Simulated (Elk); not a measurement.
## Density of states of Mo

```
Mo
1.0
    -1.58381    1.58381    1.58381
     1.58381   -1.58381    1.58381
     1.58381    1.58381   -1.58381
Mo
1
Cartesian
  0.0000 0.0000 0.0000
```

The cell is the one relaxed in the Materials Project (mp-129), not relaxed further here; entries there can be hypothetical.

The calculation used DFT, PBE, all-electron APW+lo, Dirac cores, scalar-relativistic bands (Elk 11.2.3 with local patches).

The runs use a Γ-centred 13×13×13 k mesh, Fermi–Dirac smearing of 0.0544 eV, R·Kmax = 8 on the mean sphere radius, lmax = 10, no spin polarisation; no run of a second program bears this one out, and levels, gaps and moments can depend on Elk's basis and start.

(1) Which of the resolved shells contributes most within 0.3 eV of the Fermi level?

(2) Where is the centre of the filled Mo d states between -15 eV and the top of the filled states?

(3) Tabulate the density of states.

Results:

(1) Mo d, with 71 % of all states there; Mo p follows with 5 %.

(2) -2.77 eV from the Fermi level.

(3) States per eV and cell, averaged over 0.4 eV, from -7.4 to 5.9 eV, with energies (bin centres) from the Fermi level; empty bins are left out. The partial columns, the largest 4 alone, are parts inside the muffin-tin spheres by angular momentum, or the part between the spheres (interstitial), summed over atoms of an element.
```csv
E (eV),total,Mo d,interstitial,Mo p,Mo s
-7.4,0.00,0.00,0.00,0.00,0.00
-7.0,0.03,0.00,0.02,0.00,0.01
-6.6,0.06,0.00,0.03,0.00,0.02
-6.2,0.08,0.00,0.05,0.00,0.03
-5.8,0.12,0.01,0.07,0.01,0.04
-5.4,0.27,0.07,0.13,0.01,0.06
-5.0,0.80,0.32,0.34,0.02,0.11
-4.7,1.24,0.56,0.50,0.04,0.13
-4.3,1.53,0.77,0.59,0.05,0.12
-3.9,1.21,0.65,0.44,0.05,0.07
-3.5,0.93,0.59,0.29,0.04,0.02
-3.1,1.85,1.25,0.52,0.07,0.01
-2.7,1.41,0.96,0.39,0.05,0.01
-2.3,0.91,0.61,0.25,0.04,0.01
-2.0,1.64,1.01,0.48,0.10,0.03
-1.6,1.58,0.95,0.47,0.12,0.03
-1.2,0.72,0.40,0.23,0.07,0.02
-0.8,0.52,0.30,0.16,0.05,0.01
-0.4,0.50,0.31,0.14,0.04,0.01
0.0,0.64,0.44,0.15,0.03,0.01
0.4,0.98,0.74,0.19,0.03,0.01
0.7,1.24,0.99,0.21,0.02,0.01
1.1,1.41,1.17,0.20,0.02,0.01
1.5,1.53,1.30,0.19,0.02,0.01
1.9,1.69,1.48,0.18,0.01,0.01
2.3,1.77,1.55,0.18,0.02,0.02
2.7,1.05,0.88,0.12,0.03,0.02
3.1,0.82,0.67,0.10,0.03,0.01
3.4,0.71,0.58,0.08,0.03,0.01
3.8,0.46,0.36,0.06,0.02,0.01
4.2,0.29,0.21,0.05,0.02,0.01
4.6,0.32,0.22,0.06,0.03,0.01
5.0,0.31,0.20,0.06,0.03,0.01
5.4,0.30,0.18,0.07,0.04,0.01
5.8,0.28,0.16,0.07,0.04,0.01
```

Timing: the Elk run behind this needed 25 s on one thread of Arm Neoverse V1. The command was `OMP_NUM_THREADS=1 elk`. The host was shared with other jobs.
